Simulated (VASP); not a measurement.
The system is SnS.

```
Sn S
1.0
     0.00000    2.90000    2.90000
     2.90000    0.00000    2.90000
     2.90000    2.90000    0.00000
Sn S
1 1
Cartesian
  2.9000 2.9000 2.9000
  0.0000 0.0000 0.0000
```

Measurements of this composition are mostly on another form, of space group No. 62.

| Quantity | Value |
| --- | --- |
| Program | VASP 6.6.1 |
| Task | relaxation of cell and atoms |
| Functional | PBE |
| Dispersion | D3(BJ) |
| Potentials or basis | VASP PAW PBE potentials, release 54 (Sn, S) |
| Cutoff | 580 eV |
| k mesh | 8 × 8 × 8 |
| Occupations | tetrahedron |
| Spin | no spin polarisation |

At the start: pressure -1.2 GPa; volume 24.39 Å³/atom.

Q: Where does the relaxation end?

A: Over 3 steps the energy falls by 2.0 meV/atom and the volume is 23.87 Å³/atom (-2.1 %); space group Fm-3m (No. 225, to 0.05 Å).

Step by step:
| step | energy change (eV) | largest force (eV/Å) | pressure (GPa) | volume (Å³) |
| --- | --- | --- | --- | --- |
| 1 | 0.0000 | 0.0000 | -1.23 | 48.78 |
| 2 | -0.0038 | 0.0000 | 0.36 | 47.46 |
| 3 | -0.0041 | 0.0000 | 0.00 | 47.74 |

Final structure:
```yaml
crystal:
  lattice:
    - [0.00000, 2.87933, 2.87933]
    - [2.87933, 0.00000, 2.87933]
    - [2.87933, 2.87933, 0.00000]
  atoms:
    - { symbol: Sn, position: [0.50000, 0.50000, 0.50000] }
    - { symbol: S, position: [0.00000, 0.00000, 0.00000] }
```

Cost: the PBE+D3(BJ) cell relaxation behind this (2 atoms in its input) took 17 s of wall time on one MPI rank of AMD EPYC 9R45 (Zen 5). Launch command: `mpirun -np 1 vasp_std > vasp.out`. The host was shared with other jobs, which can slow a run.
